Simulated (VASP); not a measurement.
# Hf8Si7 (a cell with a defect) in VASP: notebook

The runs below take Hf8Si7 (a cell with a defect) through single point, with PBE.

Program: VASP 6.6.1. These are calculated values, not measurements. Logs are shortened: lines on timing, memory, paths and dates and some standing lists are left out, and cuts for length are marked.

**1. Starting point**

The cell holds a defect, 15 atoms: a = 6.906 Å, b = 7.563 Å, c = 5.236 Å, α = 90.00°, β = 90.00°, γ = 90.00°.

**2. Single point, PBE**

The input, INCAR:

```
SYSTEM = Hf8Si7
PREC = Accurate
ENCUT = 520
EDIFF = 1E-6
ISMEAR = 0
SIGMA = 0.1
LREAL = Auto
LASPH = .TRUE.
NELM = 60
ALGO = Fast
ISIF = 2
LWAVE = .FALSE.
LCHARG = .FALSE.
GGA = PE
NBANDS = 67
```

The input, KPOINTS:

```
regular mesh
0
G
  2 2 3
  0 0 0
```

The input, POSCAR:

```
Hf8Si7
1.0
    6.9062790000      0.0000000000      0.0000000000
    0.0000000000      7.5629220000      0.0000000000
    0.0000000000      0.0000000000      5.2361000000
Si Hf
7 8
Direct
    0.0376777422      0.1157372772      0.6222621799
    0.4549522254      0.3752927771      0.1446551823
    0.5413353558      0.1263990294      0.8641870858
    0.9622401586      0.3752810091      0.3658866332
    0.0376936698      0.6348452357      0.6222205458
    0.4612399818      0.8752821991      0.1415146770
    0.5413498354      0.6241923426      0.8641851760
    0.1761675136      0.1223208437      0.1238924008
    0.3204453513      0.3752991238      0.6307555241
    0.6789185609      0.1238710382      0.3754322874
    0.8261661598      0.3753171063      0.8766196215
    0.1761912602      0.6282227954      0.1238708199
    0.3279563423      0.8752814058      0.6249724031
    0.6788966968      0.6266938889      0.3754473750
    0.8250442822      0.8752851081      0.8742923168
```

Potentials or basis: VASP PAW PBE potentials, release 64 (Si, Hf_pv).

Launch:

```
$ cat potpaw_PBE.64/Si/POTCAR potpaw_PBE.64/Hf_pv/POTCAR > POTCAR
$ mpirun -np 1 vasp_std > vasp.out
```

OUTCAR:

```text
SYSTEM = Hf8Si7
   PREC = Accurate
   ENCUT = 520
   EDIFF = 1E-6
   ISMEAR = 0
   LREAL = Auto
   LASPH = .TRUE.
   NELM = 60
   ISIF = 2
   GGA = PE

 ion  position               nearest neighbor table
   1  0.038  0.116  0.622-   4 2.43  15 2.68  13 2.71   9 2.77   8 2.78  11 2.79  10 2.80   8 2.80

   2  0.455  0.375  0.145-   3 2.46   7 2.46   9 2.71  12 2.72   8 2.72  14 2.73  10 2.73   9 2.85
                            11 2.92
   3  0.541  0.126  0.864-   6 2.45   2 2.46  13 2.71   9 2.71  11 2.72  15 2.73  10 2.73  10 2.84
                             8 2.87
   4  0.962  0.375  0.366-   1 2.43   5 2.43  11 2.73  10 2.73  14 2.73   8 2.73  12 2.73  11 2.83
                             9 2.84
   5  0.038  0.635  0.622-   4 2.43  15 2.68  13 2.71   9 2.77  12 2.78  11 2.79  14 2.80  12 2.80
[... 5 lines left out ...]
   8  0.176  0.122  0.124-   6 2.72   2 2.72   4 2.73   1 2.78   1 2.80   3 2.87  15 3.33  11 3.34
                             9 3.36  13 3.38  13 3.39   9 3.42  10 3.68  10 3.71  12 3.74  12 3.83
   9  0.320  0.375  0.631-   2 2.71   3 2.71   7 2.71   5 2.77   1 2.77   4 2.84   2 2.85  12 3.36
                             8 3.36  14 3.40  10 3.40  12 3.42   8 3.42  11 3.65  11 3.72  13 3.78
  10  0.679  0.124  0.375-   6 2.70   4 2.73   3 2.73   2 2.73   1 2.80   3 2.84  13 3.33  15 3.37
                            15 3.38  11 3.39   9 3.40  11 3.40   8 3.68   8 3.71  14 3.76  14 3.80
  11  0.826  0.375  0.877-   7 2.72   3 2.72   4 2.73   5 2.79   1 2.79   4 2.83   2 2.92  12 3.34
                             8 3.34  14 3.39  10 3.39  14 3.40  10 3.40   9 3.65   9 3.72  15 3.78
  12  0.176  0.628  0.124-   6 2.72   2 2.72   4 2.73   5 2.78   5 2.80   7 2.87  15 3.33  11 3.34
                             9 3.36  13 3.38  13 3.39   9 3.42  14 3.68  14 3.71   8 3.74   8 3.83
  13  0.328  0.875  0.625-   6 2.69   5 2.71   1 2.71   7 2.71   3 2.71   6 2.86  14 3.33  10 3.33
                            12 3.38   8 3.38   8 3.39  12 3.39  15 3.67  15 3.71   9 3.78   9 3.78
  14  0.679  0.627  0.375-   6 2.70   4 2.73   7 2.73   2 2.73   5 2.80   7 2.84  13 3.33  15 3.37
                            15 3.38  11 3.39   9 3.40  11 3.40  12 3.68  12 3.71  10 3.76  10 3.80
  15  0.825  0.875  0.874-   1 2.68   5 2.68   7 2.73   3 2.73   6 2.88   8 3.33  12 3.33  10 3.37
                            14 3.37  10 3.38  14 3.38  13 3.67  13 3.71  11 3.78  11 3.78

  LATTYP: Found a simple orthorhombic cell.
 ALAT       =     5.2361000000
 B/A-ratio  =     1.3189738546
 C/A-ratio  =     1.4443807414

  Lattice vectors:

 A1 = (   0.0000000000,   0.0000000000,   5.2361000000)
 A2 = (   6.9062790000,   0.0000000000,   0.0000000000)
 A3 = (   0.0000000000,   7.5629220000,   0.0000000000)

Analysis of symmetry for initial positions (statically):
=====================================================================
 Subroutine PRICEL returns:
 Original cell was already a primitive cell.

 Routine SETGRP: Setting up the symmetry group for a
 simple orthorhombic supercell.

 Subroutine GETGRP returns: Found  1 space group operations
 (whereof  1 operations were pure point group operations)
 out of a pool of  8 trial point group operations.

The static configuration has the point symmetry C_1 .

Analysis of symmetry for dynamics (positions and initial velocities):
=====================================================================
 Subroutine PRICEL returns:
 Original cell was already a primitive cell.

 Routine SETGRP: Setting up the symmetry group for a
 simple orthorhombic supercell.

 Subroutine GETGRP returns: Found  1 space group operations
 (whereof  1 operations were pure point group operations)
 out of a pool of  8 trial point group operations.

The dynamic configuration has the point symmetry C_1 .

 Subroutine INISYM returns: Found  1 space group operations
 (whereof  1 operations are pure point group operations),
 and found     1 'primitive' translations

----------------------------------------------------------------------------------------

                                     Primitive cell

  volume of cell :     273.4901

  direct lattice vectors                    reciprocal lattice vectors
     6.906279000  0.000000000  0.000000000     0.144795772  0.000000000  0.000000000
     0.000000000  7.562922000  0.000000000     0.000000000  0.132224027  0.000000000
     0.000000000  0.000000000  5.236100000     0.000000000  0.000000000  0.190981838

  length of vectors
     6.906279000  7.562922000  5.236100000     0.144795772  0.132224027  0.190981838

  position of ions in fractional coordinates (direct lattice)
[... 49 lines left out ...]
  Length of vectors
     0.072397886  0.066112013  0.063660613

  Shift w.r.t. Gamma in fractional coordinates (k-lattice)
     0.000000000  0.000000000  0.000000000

 Subroutine IBZKPT returns following result:
 ===========================================

 Found      8 irreducible k-points:

 Following reciprocal coordinates:
            Coordinates               Weight
  0.000000  0.000000  0.000000      1.000000
  0.500000  0.000000  0.000000      1.000000
  0.000000  0.500000  0.000000      1.000000
  0.500000  0.500000  0.000000      1.000000
  0.000000  0.000000  0.333333      2.000000
  0.500000  0.000000  0.333333      2.000000
  0.000000  0.500000  0.333333      2.000000
  0.500000  0.500000  0.333333      2.000000
   k-points           NKPTS =      8   k-points in BZ     NKDIM =      8   number of bands    NBANDS=     67
   number of dos      NEDOS =    301   number of ions     NIONS =     15
   total plane-waves  NPLWV = 120960
   dimension x,y,z NGX =    54 NGY =   56 NGZ =   40
   dimension x,y,z NGXF=   108 NGYF=  112 NGZF=   80
   ions per type =               7   8
   NGX,Y,Z   is equivalent  to a cutoff of  13.00, 12.31, 12.70 a.u.
   NGXF,Y,Z  is equivalent  to a cutoff of  26.00, 24.62, 25.40 a.u.
 SYSTEM =  Hf8Si7
   PREC   = accura    normal or accurate (medium, high low for compatibility)
   ISTART =      0    job   : 0-new  1-cont  2-samecut
   ICHARG =      2    charge: 1-file 2-atom 10-const
   ISPIN  =      1    spin polarized calculation?
   LNONCOLLINEAR =      F non collinear calculations
   LSORBIT =      F    spin-orbit coupling
   LASPH  =      T    aspherical Exc in radial PAW
   ENCUT  =  520.0 eV  38.22 Ry    6.18 a.u.  12.84 14.06  9.74*2*pi/ulx,y,z
   NELM   =     60;   NELMIN=  2; NELMDL= -5     # of ELM steps
   EDIFF  = 0.1E-05   stopping-criterion for ELM
   LREAL  =      T    real-space projection
   EDIFFG = 0.1E-04   stopping-criterion for IOM
   NSW    =      0    number of steps for IOM
[... 5 lines left out ...]
   TEBEG  =    0.0;   TEEND  =   0.0 temperature during run
   PSTRESS=    0.0 pullay stress
   NELECT =     108.0000    total number of electrons
   NUPDOWN=      -1.0000    fix difference up-down
   EMIN   =  10.00;   EMAX   =-10.00  energy-range for DOS
   EFERMI =   0.00;   METHOD = LEGACY
   ISMEAR =     0;   SIGMA  =   0.10  broadening in eV -4-tet -1-fermi 0-gaus
   EFERMI_NEDOS =   21; number of points for ismear=-14 and -15
   IALGO  =     68    algorithm
   IMIX   =      4    mixing-type and parameters
     AMIX     =   0.40;   BMIX     =  1.00
     AMIX_MAG =   1.60;   BMIX_MAG =  1.00
  volume/ion in A,a.u.               =      18.23       123.04
  Fermi-wavevector in a.u.,A,eV,Ry     =   1.201071  2.269696 19.627394  1.442573
  Thomas-Fermi vector in A             =   2.336890
   LORBIT       =      0    0 simple, 1 ext, 2 COOP (PROOUT), +10 PAW based schemes
   GGA     = PE    functional components
   LHFCALC =     F    Hartree Fock is set to
   AEXX    =    0.0000 exact exchange contribution
   IVDW    =     0    specifies the selected vdW correction
   LEPSILON=     F    determine dielectric tensor
   LRPA    =     F    only Hartree local field effects (RPA)
 non-spin polarized calculation
 RMM-DIIS sequential band-by-band and
 Gauss-broadening in eV      SIGMA  =   0.10
  energy-cutoff  :      520.00
  volume of cell :      273.49
 maximum number of plane-waves:      7388
 NGX is ok and might be reduce to    54
   NGX = 25   NGY = 29   NGZ = 19

 number of electron     108.0000001 magnetization

 Free energy of the ion-electron system (eV)
  ---------------------------------------------------
  ext. energy  EPLUGINS =         0.00000000
  ---------------------------------------------------
  free energy    TOTEN  =      -127.86670557 eV

  energy without entropy =     -127.81800247  energy(sigma->0) =     -127.84235402

 E-fermi :   6.6365     XC(G=0): -11.2889

 val. band max:        6.5775540540   @ k =   0.0000   0.0000   0.3333
 cond. band min:       6.6624445073   @ k =   0.0000   0.0000   0.3333
 fundamental gap:      0.0848904532
 Fermi energy:         6.6364583523

 k-point     1 :       0.0000    0.0000    0.0000
  band No.  band energies     occupation
      1     -24.0885      2.00000
      2     -24.0613      2.00000
      3     -24.0397      2.00000
      4     -24.0246      2.00000
      5     -23.9955      2.00000
      6     -23.9902      2.00000
[... 541 lines left out ...]
     65       9.1853      0.00000
     66       9.3459      0.00000
 [bands above 66 left out]

------------------------ aborting loop because EDIFF is reached ----------------------------------------

  FORCE on cell =-STRESS in cart. coord.  units (eV):
  Direction    XX          YY          ZZ          XY          YZ          ZX
  --------------------------------------------------------------------------------------
  -------------------------------------------------------------------------------------
  Total       -2.2267243     -4.3439857     -0.5470837     -0.0034241      0.0029802      0.4082052
  in kB      -13.0447377    -25.4482134     -3.2049607     -0.0200592      0.0174587      2.3913737
  external PRESSURE =     -13.8993040 kB  Pullay stress =       0.0000000 kB

 VOLUME and BASIS-vectors are now :
 -----------------------------------------------------------------------------
  energy-cutoff  :      520.00
  volume of cell :      273.49
      direct lattice vectors                 reciprocal lattice vectors
     6.906279000  0.000000000  0.000000000     0.144795772  0.000000000  0.000000000
     0.000000000  7.562922000  0.000000000     0.000000000  0.132224027  0.000000000
     0.000000000  0.000000000  5.236100000     0.000000000  0.000000000  0.190981838

 POSITION                                       TOTAL-FORCE (eV/Angst)
 -----------------------------------------------------------------------------------
      0.26021      0.87531      3.25823        -0.003814      0.008158     -0.001335
      3.14203      2.83831      0.75743        -0.001497     -0.001625     -0.004622
      3.73861      0.95595      4.52497        -0.000057     -0.001235      0.007517
      6.64550      2.83822      1.91582         0.005613      0.000276      0.007158
      0.26032      4.80128      3.25801        -0.005404     -0.007041     -0.001189
      3.18545      6.61969      0.74099        -0.000052      0.000222     -0.005466
      3.73871      4.72072      4.52496        -0.001705      0.002006      0.008339
      1.21666      0.92510      0.64871         0.008846      0.001973     -0.006637
      2.21309      2.83836      3.30270         0.001561     -0.001246     -0.002445
      4.68880      0.93683      1.96580        -0.000119      0.007170      0.003277
      5.70573      2.83849      4.59007        -0.001190     -0.002153     -0.000712
      1.21683      4.75120      0.64860         0.006684     -0.000815     -0.006524
      2.26496      6.61969      3.27242        -0.000193      0.001336     -0.003883
      4.68865      4.73964      1.96588         0.001641     -0.007549      0.002075
      5.69799      6.61971      4.57788        -0.010315      0.000523      0.004449
 -----------------------------------------------------------------------------------
    total drift:                                0.004716      0.002044      0.002184

  FREE ENERGIE OF THE ION-ELECTRON SYSTEM (eV)
  ---------------------------------------------------
  free  energy   TOTEN  =      -127.8667055720 eV

  energy  without entropy=     -127.8180024681  energy(sigma->0) =     -127.84235402
```

Run time: 3.6 min. Hardware: 1 thread of Intel Xeon Platinum 8488C (Sapphire Rapids), shared host; peak memory 0.38 GiB.

Results:

```yaml
Free_energy: -127.8667 eV
Pressure: -1.4 GPa
Largest_force: 0.011 eV/Å
Band_gap_on_the_k_mesh: none (metal or under the smearing width)
```

Forces on the atoms (eV/Å):
```
Si  -0.004  0.008 -0.001
Si  -0.001 -0.002 -0.005
Si   0.000 -0.001  0.008
Si   0.006  0.000  0.007
Si  -0.005 -0.007 -0.001
Si   0.000  0.000 -0.005
Si  -0.002  0.002  0.008
Hf   0.009  0.002 -0.007
Hf   0.002 -0.001 -0.002
Hf   0.000  0.007  0.003
Hf  -0.001 -0.002 -0.001
Hf   0.007 -0.001 -0.007
Hf   0.000  0.001 -0.004
Hf   0.002 -0.008  0.002
Hf  -0.010  0.001  0.004
```

Stress tensor (GPa, compression positive):
```
-1.30  0.00  0.24
 0.00 -2.54  0.00
 0.24  0.00 -0.32
```

Caveat: the k mesh is coarse (spacing up to 0.45 Å⁻¹), so the values aren't converged.

(Part 1 of 3 ends here.)
